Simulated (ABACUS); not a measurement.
Here is an ABACUS 3.10.1 calculation.

The input INPUT:

```
INPUT_PARAMETERS
suffix              TiAu
calculation         scf
basis_type          lcao
pseudo_dir          ./
orbital_dir         ./
symmetry            1
dft_functional      pbe
ecutwfc             100
pseudo_rcut         10
nspin               1
nbands              20
ks_solver           genelpa
smearing_method     fd
smearing_sigma      0.00367493
scf_thr             1e-07
scf_nmax            100
mixing_type         broyden
mixing_beta         0.7
cal_force           1
cal_stress          1
out_mul             1
```

File STRU:

```
ATOMIC_SPECIES
Au 196.9666 Au.upf
Ti 47.8670 Ti.upf

NUMERICAL_ORBITAL
Au_confined-atom_7au_3s2p2d1f.orb
Ti_confined-atom_7au_3s2p2d1f.orb

LATTICE_CONSTANT
1.8897261246

LATTICE_VECTORS
3.2540000000 0.0000000000 0.0000000000
0.0000000000 3.2540000000 0.0000000000
0.0000000000 0.0000000000 3.2540000000

ATOMIC_POSITIONS
Direct

Au
0.0
1
0.0000000000 0.0000000000 0.0000000000 1 1 1

Ti
0.0
1
0.5000000000 0.5000000000 0.5000000000 1 1 1
```

KPT

```
K_POINTS
0
Gamma
8 8 8 0 0 0
```

Potentials or basis: PseudoDojo NC SR 0.4.1 PBE standard, DZP LCAO (the cutoffs set its grid).

The run is started by

```sh
$ OMP_NUM_THREADS=1 mpirun -np 4 abacus > log
```

(1) Estimate the pressure.

(2) Estimate the band gap on the k mesh.

(3) Predict the Mulliken charges.

Results:

(1) 1.6 GPa.

(2) none (metal or under the smearing width).

(3) Au -0.17; Ti +0.17 e.

Caveat: the atomic orbitals were generated for these runs and aren't a published set; the basis of atomic orbitals isn't converged, which shifts pressures, moduli and gaps.

Timing: the PBE single point behind this (2 atoms in its input) took 2.8 s (wall time) on 4 MPI ranks of AMD EPYC 9R45 (Zen 5). The host was shared with other jobs.
